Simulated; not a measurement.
**MgS under changes of volume**

One of the cells (22.740 Å³/atom); the others are scaled copies at fixed shape and fractional positions:

```xyz
2
Lattice="0.0000 2.8331 2.8331 2.8331 0.0000 2.8331 2.8331 2.8331 0.0000" Properties=species:S:1:pos:R:3 pbc="T T T"
S     1.4166    1.4166    1.4166
Mg    0.0000    0.0000    0.0000
```

The cell comes from a database or a generator and needn't be the stable form of this composition.

* Program: an electronic-structure code
* Functional: r2SCAN
* Potentials or basis: all-electron LAPW, scalar-relativistic
* Cutoff: 208 eV (chosen from the basis error)
* Basis error allowed: 0.001 eV/atom
* k mesh: 8 × 8 × 8
* Occupations: fermi-dirac, width 0.05 eV
* Spin: no spin polarisation

```tsv
volume (Å³/atom)	energy over the lowest point (meV/atom)	pressure (GPa)	gap on the mesh (eV)
21.376	15.53	4.0	4.27
21.831	6.37	2.5	4.29
22.285	1.31	1.1	4.24
22.740	0.00	-0.1	4.13
23.195	?	?	?
23.650	7.17	-2.3	3.93
24.105	15.06	-3.2	3.83
```

Q: What does the run at 23.195 Å³/atom give?

A: Energy over the lowest point 2.06 meV/atom; pressure -1.3 GPa; gap on the mesh 4.03 eV.

Worked out: A Birch-Murnaghan fit of order 3 (a polynomial in V^(-2/3)) to the other rows has its minimum at 22.68 Å³/atom with B0 = V·E''(V) = 60 GPa and B' = 3.9. It gives 2.05 meV/atom at 23.195 Å³/atom, against the run's 2.06, and -dE/dV = -1.3 GPa, against -1.3. A parabola through the other rows of the gap, of slope -5.21 eV per unit of ln V there, gives 4.06 eV, against the run's 4.03.

Energies are extrapolated to zero smearing.

A mesh can miss the band edges.

Run times: 7 timed runs behind this (r2SCAN single point; inputs of 2 atoms) took 16 to 24 s of wall time each (median 17 s), on one thread of Intel Xeon at 2.5 GHz (Skylake/Cascade Lake). Launch command: `dft run input.yaml --threads 1 --pin off --max-ram 3072MiB --backend cpu --events-out ev --progress --plain --runs-dir out`. The hosts were shared with other jobs. The program was a development build.
